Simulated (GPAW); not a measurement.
Runs of GPAW 26.7.0 on TiSi. The structure is orthorhombic, space group Cmmm (No. 65). Conventional cell: a = 3.632 Å, b = 4.235 Å, c = 3.804 Å, α = 90.00°, β = 90.00°, γ = 90.00°. Ti (site symmetry mmm) has 8 Si at 2.63 to 2.85 Å and 4 Ti at 2.79 Å as nearest neighbours. Si (site symmetry mmm) is surrounded by 8 Ti at 2.63 to 2.85 Å and 4 Si at 2.79 Å. The cell comes from a database or a generator and needn't be the stable form of this composition.

```tsv
task	cell	k mesh	smearing	band path	band points	optimizer	fmax	max steps	gap on the mesh (eV)	pressure (GPa)	V0 of scaled cells (Å³/atom)	B0 (GPa)
band structure	as given	8 × 8 × 6	fermi-dirac 0.05 eV	GXSRAZGYX1A1TY,ZT	60	-	-	-	-	(b)	-	-
relaxation of cell and atoms	relaxed	8 × 8 × 6	fermi-dirac 0.05 eV	-	-	BFGS	0.02 eV/Å	60	none	0.0	-	-
equation of state	as given	8 × 8 × 6	fermi-dirac 0.05 eV	-	-	-	-	-	-	-	14.27	144
equation of state	as given	10 × 10 × 7	fermi-dirac 0.05 eV	-	-	-	-	-	-	-	14.26	147
single point	atoms moved at random, drawn with an rms of 0.15 Å	10 × 10 × 7	improved-tetrahedron-method	-	-	-	-	-	none	(a)	-	-
```

Alike in all rows: level PBEsol; potentials or basis PAW data sets generated in the run's folder for this functional, pw; no spin polarisation; cutoff (eV) 600.

Task: Estimate the missing entries.

Result: (a) -1.9; (b) -4.0.

Caveats: the cell was scaled at fixed shape and fractional positions, which overstates the stiffness of a crystal with free parameters, most of all of layers and chains (some runs); the real-space grid changes only in steps as the cell moves (some runs); forces of over 1 eV/Å show positions far from the minimum, so gaps and moduli don't describe the material at rest (some runs).

A k mesh can miss the band edges.

A gap of «none» marks a metal or a gap under the smearing width.

Not every run made on this cell is shown here.

Wall-clock times with 2 atoms in the input: PBEsol band structure, 36 s; PBEsol single point, 92 s; PBEsol cell relaxation, 98 s; PBEsol equation of state (2 runs), 2.4 to 4.2 min each. They ran on one thread of Arm Neoverse V1 or Arm Neoverse V2. The times give a sense of scale, and aren't a controlled comparison. The hosts were shared, so the times are rough.
